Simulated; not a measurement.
**ZnPd: enthalpy against pressure**

ZnPd, P4/mmm, a = 2.901 Å, c = 3.430 Å. The structure is a Materials Project entry; whether it is the stable form wasn't checked. The program: PBE, PAW, 420 eV, Γ-centred 14×14×12 mesh on 2 atoms, Gaussian smearing 0.10 eV; no spin polarisation. Cell and atoms are relaxed at each pressure, and no other structure is tried, so the rows at high pressure may lie past a change of phase. y is the enthalpy over the state at zero pressure; there V0 = 14.432 Å³/atom. The pressures are the targets, met within 0.07 GPa.

| P (GPa) | y (eV/atom) |
| --- | --- |
| -1.0 | -0.0904 |
| 0.0 | 0.0000 |
| 1.0 | 0.0897 |
| 4.0 | 0.3554 |
| 12.0 | 1.0411 |
| 25.0 | 2.0997 |
| 50.0 | ? |
| 90.0 | 6.7900 |

Question: Fit y = c1 P + c2 P² + c3 P³ to the other rows, say what c1 and c2 mean, and predict the missing value.

Answer: Least squares on the rows shown. y = 0.089719 P − 0.00025667 P² + 1.0895×10⁻⁶ P³. Since dH/dP = V, c1 is V0: 0.089719 eV/GPa × 160.2 = 14.373 Å³ against 14.432; c2 = −V0/(2B0) gives B0 = 175 GPa, where a Birch–Murnaghan fit to the volumes of the same runs (not shown) gives 140 GPa: a cubic over this range folds the higher terms into c2. Above P = −c2/(3 c3) = 79 GPa the cubic's slope, the volume, would rise with pressure, so the form fails there. At P = 50.0 the fit asked for gives 3.9805 eV/atom. The run gave 3.9995 eV/atom, so the fit is 0.0190 eV/atom too low, 0.28 % of the span of the series, against an rms of 0.0004 eV/atom on the fitted rows. With a term in P⁴ added, a fit to the same known rows predicts 4.0112 eV/atom, a smaller miss on the other side. Also, this row ran on the mesh 16×16×14, its neighbour on 14×14×12, which can shift it a little.

The mesh isn't the same in all rows (14×14×12, 16×16×14).

Timing: 8 of the runs behind this (inputs of 2 atoms) took 27 to 74 s of wall time each (median 41 s), on one thread (processor not recorded). Of these: PBE cell relaxation, 46 s. Launch command of the longest: `dft run input.yaml --threads 1 --pin off --max-ram 1331MiB --backend cpu --events-out ev --progress --plain --runs-dir out`. The program was a development build.
